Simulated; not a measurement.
# HgPt: largest V_zz and pressure against volume scale

Periodic Kohn-Sham DFT of a crystal at fixed atoms, scaled to volume_scale times the given cell; pressure positive in compression, energy less spherical unpolarised free atoms, largest_vzz the field gradient of largest size among the nuclei. The results are calculated, by an electronic-structure code.

The cell before it is scaled or strained (space group P4/mmm, No. 123):
```
CELL_PARAMETERS angstrom
3.02370 0.00000 0.00000
0.00000 3.02370 0.00000
0.00000 0.00000 3.98770
ATOMIC_POSITIONS crystal
Hg 0.00000 0.00000 0.00000
Pt 0.50000 0.50000 0.50000
```

Settings of every row: method frozen-core PAW; functional PBE; relativity scalar; k mesh 12x12x9; filling fermi-dirac; smearing width 0.05 eV; wave cutoff 420 eV; paw set soft_2.

Atom start moment: 0 on all atoms.

Limits: field gradient without spin-orbit coupling on heavy atoms; no gap: field gradients move with the k mesh; no spin-orbit coupling on heavy atoms; the cell comes from a prototype or a list of computed structures and needn't be the stable phase.

```csv
row,volume scale,V (Å³/atom),largest V_zz (1e21 V/m^2),pressure (GPa)
1,0.95,17.318,-11.229,6.9
2,0.975,17.774,-10.948,2.442
3,1,18.229,?,?
4,1.025,18.685,-10.391,-4.475
5,1.05,19.141,-10.13,-7.115
```

Question: what largest V_zz and pressure should row 3 give?

Worked fit of largest V_zz. Take t = volume scale − 1. The shown rows have t = -0.05, -0.025, 0.025, 0.05. Their means are -1.7347e-18 and -10.6745 1e21 V/m^2; the sums about the means are S_tt = 0.00625 and S_ty = 0.06887, whose ratio is the slope. Least squares give largest V_zz = −10.6745 + 11.02 × t 1e21 V/m^2. The rows lie off it by -0.003, 0.002, 0.008, -0.007 (root mean square 0.0056 1e21 V/m^2). The withheld row has t = 0, so the fit gives −10.6745 + 11.02 × (0) = -10.675 1e21 V/m^2.

The calculation gave -10.66 1e21 V/m^2. The fit lies 0.015 1e21 V/m^2 (1.4 % of the column's range) below it; its largest miss of a shown row is 0.008 1e21 V/m^2.

Worked fit of pressure. Take u = (V_r/V)^(2/3) − 1 with V_r = 18.23 Å³ an atom, which is twice the finite (Eulerian) strain; such expansions in the strain, on which the Birch-Murnaghan equation of state is built, carry the rest volume and the bulk modulus. The shown rows have u = 0.03481, 0.01703, -0.0163, -0.03199. Least squares give pressure = −1.3218 + 207.368 × u + 825.2 × u² GPa; a straight line predicts inner rows, each left out in turn, worse (root mean square 0.53 against 0.018 GPa). The rows lie off it by 0.003, -0.007, 0.008, -0.004 (root mean square 0.0059 GPa). The pressure vanishes at u = 0.0062, or V = 18.06 Å³ an atom, and there the bulk modulus at fixed shape and fractions is B = −V dP/dV = (2/3)(1 + u) dP/du = 146 GPa. Letting shape and atoms relax would as a rule lower it, by much in layered, chain or molecular crystals. The withheld row has u = 4e-05, so the fit gives −1.3218 + 207.368 × (4e-05) + 825.2 × (4e-05)² = -1.314 GPa.

The calculation gave -1.319 GPa. The fit lies 0.005 GPa (0.036 % of the column's range) above it; its largest miss of a shown row is 0.008 GPa.

Cost: 5 timed runs behind this (inputs of 2 atoms) needed 3.9 to 12 s of wall time each (median 4.2 s), on one thread of Intel Xeon 6975P-C (Granite Rapids). Launch command: `dft run input.yaml --threads 1 --pin off --max-ram 2048MiB --backend cpu --events-out ev --progress --plain --runs-dir out`. The hosts were shared, and the program was a development build.
